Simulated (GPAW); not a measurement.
# GaSb (I-4m2) in GPAW: equation of state with r2SCAN

Aim: the equation of state of GaSb with r2SCAN.

Everything below comes from runs of GPAW 26.7.0. Logs are shortened: lines on timing, memory, paths and dates and some standing lists are left out, and cuts for length are marked. The log counts tension as positive stress, the text compression.

### Step 1. Starting point

Symmetry: I-4m2, No. 119, tetragonal system. Conventional cell: a = 5.507 Å, b = 5.507 Å, c = 3.181 Å, α = 90.00°, β = 90.00°, γ = 90.00°. Sb (site symmetry -4m2) is surrounded by 4 Ga at 2.87 Å and 2 Sb at 3.18 Å. Ga (site symmetry -4m2) has 4 Sb at 2.87 Å and 2 Ga at 3.18 Å as nearest neighbours.

Measurements of this composition are mostly on another form, of space group No. 216.

### Step 2. Equation of state, r2SCAN

The input, run.py:

```python
from ase import Atoms
from ase.eos import EquationOfState
from ase.io import Trajectory
from ase.units import GPa
from ase.parallel import parprint
from gpaw import GPAW, PW

atoms = Atoms(['Sb', 'Ga'],
              cell=[[-2.753434, 2.753434, 1.590707],
                    [2.753434, -2.753434, 1.590707],
                    [2.753434, 2.753434, -1.590707]],
              scaled_positions=[[0.0, 0.0, 0.0],
                                [0.75, 0.25, 0.5]],
              pbc=True)

traj = Trajectory('eos.traj', 'w')
volumes, energies = [], []
for x in [0.94, 0.96, 0.98, 1.0, 1.02, 1.04, 1.06]:
    a = atoms.copy()
    a.set_cell(atoms.cell * x**(1 / 3), scale_atoms=True)
    calc = GPAW(mode=PW(600),
                xc='MGGA_X_R2SCAN+MGGA_C_R2SCAN',
                kpts={'size': (8, 8, 8), 'gamma': True},
                occupations={'name': 'fermi-dirac', 'width': 0.05},
                nbands=18,
                convergence={'density': 1e-05, 'energy': 1e-05},
                maxiter=150,
                txt=f'eos-{x:.2f}.txt')
    a.calc = calc
    energies.append(a.get_potential_energy(force_consistent=True))
    volumes.append(a.get_volume())
    p = -a.get_stress()[:3].mean() / GPa
    calc.write(f'eos-{x:.2f}.gpw')
    traj.write(a)
    parprint(f'{x:.2f} {volumes[-1]:10.4f} A^3 {energies[-1]:14.6f} eV {p:9.3f} GPa', flush=True)

v0, e0, B = EquationOfState(volumes, energies, eos='birchmurnaghan').fit()
parprint(f'V0 = {v0:.4f} A^3, E0 = {e0:.6f} eV, B0 = {B / GPa:.2f} GPa')
```

Potentials or basis: GPAW PAW data sets (gpaw-data 1.2.1), pw.

On the command line:

```console
> OMP_NUM_THREADS=1 mpirun -n 4 gpaw python run.py
```

What it wrote:

```text
__  _  _
 | _ |_)|_||  |
 |__||  | ||/\| - 26.7.0

Input parameters:
  mode=PW(ecut=600.0),
  convergence={'density': 1e-05, 'energy': 1e-05},
  kpts=MonkhorstPack(size=(8, 8, 8), gamma=True),
  maxiter=150,
  nbands=18,
  occupations=Occupations(name='fermi-dirac', width=0.05),
  xc=XC(name='MGGA_X_R2SCAN+MGGA_C_R2SCAN')

Diagonalizing LCAO Hamiltonian
Converting LCAO to pw mode

         Ga

       Sb

Atoms  # Å, Bohr magnetons
|   | symbol |        x |        y |        z |    initial magnetic moments |
|---|--------|----------|----------|----------|-----------------------------|
| 0 |     Sb | 0.000000 | 0.000000 | 0.000000 | ( 0.0000,  0.0000,  0.0000) |
| 1 |     Ga | 0.000000 | 2.697226 | 0.779117 | ( 0.0000,  0.0000,  0.0000) |

Unit cell  # Å
| periodic |         x |         y |         z |  lengths |     angles |
|----------|-----------|-----------|-----------|----------|------------|
|      yes | -2.697226 |  2.697226 |  1.558234 | 4.120455 |  98.222229 |
|      yes |  2.697226 | -2.697226 |  1.558234 | 4.120455 |  98.222229 |
|      yes |  2.697226 |  2.697226 | -1.558234 | 4.120455 | 135.559189 |

Number of symmetries: 8
Symmetry operations  # r_c * U_cc + t_c -> r_c
|   | kind |            matrix            |
|---|------|------------------------------|
| 0 |  σ   |  1, 1, 1,  0, 0,-1,  0,-1, 0 |
| 1 |  E   |  1, 0, 0,  0, 1, 0,  0, 0, 1 |
| 2 |  C2  |  0, 1, 0,  1, 0, 0, -1,-1,-1 |
| 3 |  S4  |  0, 0, 1, -1,-1,-1,  0, 1, 0 |
| 4 |  σ   |  0, 0,-1,  1, 1, 1, -1, 0, 0 |
| 5 |  C2  |  0,-1, 0, -1, 0, 0,  0, 0,-1 |
| 6 |  C2  | -1, 0, 0,  0,-1, 0,  1, 1, 1 |
| 7 |  S4  | -1,-1,-1,  0, 0, 1,  1, 0, 0 |

BZ-sampling:
  Number of BZ points: 512
  Number of IBZ points: 59

  Monkhorst-Pack size: [8, 8, 8]
  Monkhorst-Pack shift: [0.0625, 0.0625, 0.0625]

K-points  # in reciprocal-cell coordinates
|     |                                coordinates |     weight |
|-----|--------------------------------------------|------------|
|   0 | (  0.00000000,   0.00000000,   0.00000000) | 0.00195312 |
|   1 | (  0.12500000,  -0.12500000,   0.00000000) | 0.00781250 |
|   2 | (  0.12500000,  -0.12500000,   0.12500000) | 0.00781250 |
|   3 | (  0.12500000,   0.00000000,   0.00000000) | 0.01562500 |
|   4 | (  0.12500000,   0.12500000,  -0.12500000) | 0.00390625 |
|   5 | (  0.25000000,  -0.25000000,   0.00000000) | 0.00781250 |
|   6 | (  0.25000000,  -0.25000000,   0.12500000) | 0.01562500 |
|   7 | (  0.25000000,  -0.25000000,   0.25000000) | 0.00781250 |
|   8 | (  0.25000000,  -0.12500000,   0.00000000) | 0.03125000 |
|   9 | (  0.25000000,  -0.12500000,   0.12500000) | 0.01562500 |
| ... |                                            |            |
|  58 | (  0.50000000,   0.50000000,   0.50000000) | 0.00195312 |

Plane wave coefficients: 1559
Cutoff: 600.0 eV

Spin-components: 1 (collinear spins)
Bands:           18
Projectors:      11
Spin-degeneracy: 2
Datatype:        complex128

Parallelization:
  kpt:    4
  domain: 1
  band:   1

Density:
  Valence electrons: 18.0
  Components: 1
  Grid points: [24 24 24]
  Charge: 0.0  # |e|

Potential:
  Grid points: [24 24 24]

species:
  Sb:
    name:    Antimony
    Z:       51.0
    valence: 15
    core:    36
    charge:  0.0  # [|e|]
    compensation charges:
      type: gauss
      rc: 0.36  # [Å]
      lmax: 2
    cutoffs:
      filter: 2.23  # [Å]
      core: 2.23  # [Å]
    projectors
    | kind |    occ | energy [eV] | rcut [Å] |
    |------|--------|-------------|----------|
    |   5s |  2.000 |     -12.815 |    1.154 |
    |   5p |  3.000 |      -4.830 |    1.233 |
    |   4d | 10.000 |     -33.514 |    1.196 |
    |    s |        |      14.396 |    1.154 |
    |    p |        |      22.381 |    1.233 |
    |    d |        |      -6.303 |    1.196 |

    Using partial waves for Sb as LCAO basis

  Ga:
    name:    Gallium
    Z:       31.0
    valence: 3
    core:    28
    charge:  0.0  # [|e|]
    compensation charges:
      type: gauss
      rc: 0.37  # [Å]
      lmax: 2
    cutoffs:
      filter: 2.06  # [Å]
      core: 4.17  # [Å]
    projectors
    | kind |    occ | energy [eV] | rcut [Å] |
    |------|--------|-------------|----------|
    |   4s |  2.000 |      -8.945 |    1.164 |
    |   4p |  1.000 |      -2.580 |    1.164 |
    |    s |        |      18.266 |    1.164 |
    |    p |        |      24.631 |    1.164 |
    |    d |        |       0.000 |    1.164 |

    Using partial waves for Ga as LCAO basis

Reference energy: -229166.229777  # eV

eigensolver:
  PPCG
  Converge bands: occupied
  niter=2

density mixing:
  MSR1-Mixer
  Pratt-step length: 0.05
  Maximum mixing coefficient: 0.75
  Old densities: 10
  SVD Regularization: 0.005
  Good broyden scale: 1.0
  Trust region scale: 1.0
  Backstep threshold: 4.0
  History deletion threshold: 6.0
  Fourier metric: weight=20.0, sigma=0.015

occupation numbers:
  Fermi-Dirac:
    width: 0.0500  # eV

poisson solver:
  ecut: 4800.0  # eV

xc functional:
  name: MGGA_X_R2SCAN+MGGA_C_R2SCAN with 2 nearest neighbor stencil

convergence criteria:
[... 6 lines left out ...]
|iter     | |      energy | eigst |  dens |
|---------|-|-------------|-------|-------|
|iter:   1| |  -30.968367 | +0.28 |       |
|iter:   2| |  -29.343292 | -1.03 | -1.54 |
|iter:   3| |-125872.894899 | +4.57 | -1.50 |
|iter:   4| |  -24.953669 | +2.38 | +1.68 |
|iter:   5| |  -29.383997 | +0.35 | -1.23 |
|iter:   6| |  -29.405290 | -1.15 | -1.95 |
|iter:   7| |  -29.404713 | -2.86 | -2.16 |
|iter:   8| |  -29.407259 | -2.89 | -2.25 |
|iter:   9| |  -29.406844 | -4.29 | -2.56 |
|iter:  10| |  -29.406859 | -4.73 | -2.91 |
|iter:  11| |  -29.406858c| -5.80 | -3.18 |
|iter:  12| |  -29.406859c| -5.84 | -3.40 |
|iter:  13| |  -29.406860c| -6.48 | -3.87 |
|iter:  14| |  -29.406860c| -7.31 | -4.45 |
|iter:  15| |  -29.406860c| -8.26c| -5.16c|

Converged in 15 steps
Energy contributions relative to reference atoms: (reference = -229166.229777)

Energy contributions:
  Kinetic:          12.433160
  Coulomb:         -10.098449
  Zero:             -0.001485
  External:          0.000000
  Xc:              -31.737131
  Entropy:          -0.005910
  Spinorbit:         0.000000
  ----------------------------
  Free energy:     -29.409815
  Extrapolated:    -29.406860

dipole moment: (-13.742578, -5.633502, -5.596950)  # |e|*Ang

Fermi level: 7.234
Eigenvalues  # (at kpt = [0.000, 0.000, 0.000])
| band index |      eig [eV] | occ [0-2] |
|------------|---------------|-----------|
|          0 |       -22.694 |     2.000 |
|          1 |       -22.562 |     2.000 |
|          2 |       -22.562 |     2.000 |
|          3 |       -22.560 |     2.000 |
|          4 |       -22.553 |     2.000 |
|          5 |        -5.737 |     2.000 |
[... 10 lines left out ...]
|         16 |        19.340 |     0.000 |
|         17 |        19.452 |     0.000 |

No gap
No difference between direct/indirect transitions

Stress tensor  # eV/Ang^3
|         x |         y |         z |
|-----------|-----------|-----------|
| -0.010252 |  0.000000 | -0.000000 |
|  0.000000 | -0.010252 |  0.000000 |
| -0.000000 |  0.000000 | -0.015550 |

# Writing to eos-0.94.gpw (mode='')
```

It took 4 min on 4 MPI ranks of Arm Neoverse V2, shared host; peak memory 0.72 GiB.

Results:

- Equilibrium volume: 23.41 Å³/atom (rough: see the caveat)
- Bulk modulus at fixed shape and positions: 58 GPa (rough)

Energy against volume, from the lowest point:
| volume (Å³/atom) | energy (meV/atom) |
| --- | --- |
| 22.672 | 3.99 |
| 23.155 | 0.11 |
| 23.637 | 0.00 |
| 24.120 | 3.32 |
| 24.602 | 9.78 |
| 25.084 | 19.03 |
| 25.567 | 30.79 |

Caveat: the cell was scaled at fixed shape and fractional positions, which overstates the stiffness of a crystal with free parameters, most of all of layers and chains; the PAW data sets were made with another functional, which shifts forces and pressure a little. The run has no spin-orbit coupling, so splittings on Sb are missing.
